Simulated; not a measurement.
Input, command and steps of a relaxation.

```yaml
crystal:
  lattice:
    - [-1.9272938563, 1.9272938563, 4.7077239365]
    - [1.9272938563, -1.9272938563, 4.7077239365]
    - [1.9272938563, 1.9272938563, -4.7077239365]
  atoms:
    - { symbol: Ca, position: [0.0, 0.0, 0.0] }
    - { symbol: Si, position: [0.3713540014, 0.3713540014, 0.0] }
    - { symbol: Si, position: [0.6286459986, 0.6286459986, 0.0] }
    - { symbol: Ni, position: [0.25, 0.75, 0.5] }
    - { symbol: Ni, position: [0.75, 0.25, 0.5] }
basis:
  ecutwfc: 420
kpoints:
  mp_grid: { grid: [12, 12, 12] }
hamiltonian:
  xc: pbesol
scf:
  occupations: { method: gaussian, width: 0.1 }
output:
  forces: true
  stress: true
  eigenvalues: true
  write_density: true
  write_potential: true
  elf: true
  volumetric_format: npy
relax:
  adjacent_minimum: "off"
  f_tol: 0.01
  max_steps: 30
  cell: { stress_tol: 0.1, fix: [volume] }
```

```bash
dft run input.yaml --threads 1 --pin off --max-ram 2560MiB --backend cpu --events-out ev --progress --plain --runs-dir out
```

Theory: DFT PBEsol, scalar-relativistic, plane waves, PAW.

The volume is held at 0.94 times that of the relaxed cell.

Of 4 frames 3 are shown, positions in Å and forces in eV/Å; the SCF threshold varies from step to step. Steps run on the plane waves of an earlier cell, with a Pulay correction in the pressure. The basis is chosen afresh for the last frame, the zero of the energies, and at times for earlier ones too; energy and pressure can step there, also at an unchanged geometry. Where two frames share a geometry here, they differ by under 2 meV/atom and 0.3 GPa. Spin polarisation was left out; whether the Ni atoms would carry moments isn't shown by this run.

```xyz
5
Lattice="-1.9273 1.9273 4.7077 1.9273 -1.9273 4.7077 1.9273 1.9273 -4.7077" Properties=species:S:1:pos:R:3:forces:R:3 pbc="T T T" step=1 free_energy_over_end_meV_per_atom=0.37 pressure_GPa=8.65
Ca    0.0000    0.0000    0.0000    0.0000    0.0000    0.0000
Si    0.0000    0.0000    3.4965    0.0000    0.0000    0.1783
Si    0.0000    0.0000    5.9190    0.0000    0.0000   -0.1783
Ni    1.9273    0.0000    2.3539    0.0000    0.0000    0.0000
Ni    0.0000    1.9273    2.3539    0.0000    0.0000    0.0000
5
Lattice="-1.9262 1.9262 4.7129 1.9262 -1.9262 4.7129 1.9262 1.9262 -4.7129" Properties=species:S:1:pos:R:3:forces:R:3 pbc="T T T" step=2 free_energy_over_end_meV_per_atom=0.09 pressure_GPa=8.51
Ca    0.0000    0.0000    0.0000    0.0000    0.0000    0.0000
Si    0.0000    0.0000    3.5055    0.0000    0.0000    0.0925
Si    0.0000    0.0000    5.9202    0.0000    0.0000   -0.0925
Ni    1.9262    0.0000    2.3564    0.0000    0.0000    0.0000
Ni    0.0000    1.9262    2.3564    0.0000    0.0000    0.0000
5
Lattice="-1.9256 1.9256 4.7160 1.9256 -1.9256 4.7160 1.9256 1.9256 -4.7160" Properties=species:S:1:pos:R:3:forces:R:3 pbc="T T T" step=4 free_energy_over_end_meV_per_atom=0.00 pressure_GPa=8.38
Ca    0.0000    0.0000    0.0000    0.0000    0.0000    0.0000
Si    0.0000    0.0000    3.5133    0.0000    0.0000   -0.0015
Si    0.0000    0.0000    5.9188    0.0000    0.0000    0.0015
Ni    1.9256    0.0000    2.3580    0.0000    0.0000    0.0000
Ni    0.0000    1.9256    2.3580    0.0000    0.0000    0.0000
```

The run took 120 s on 1 thread of Arm Neoverse V1, on a shared host, peak memory 0.59 GiB.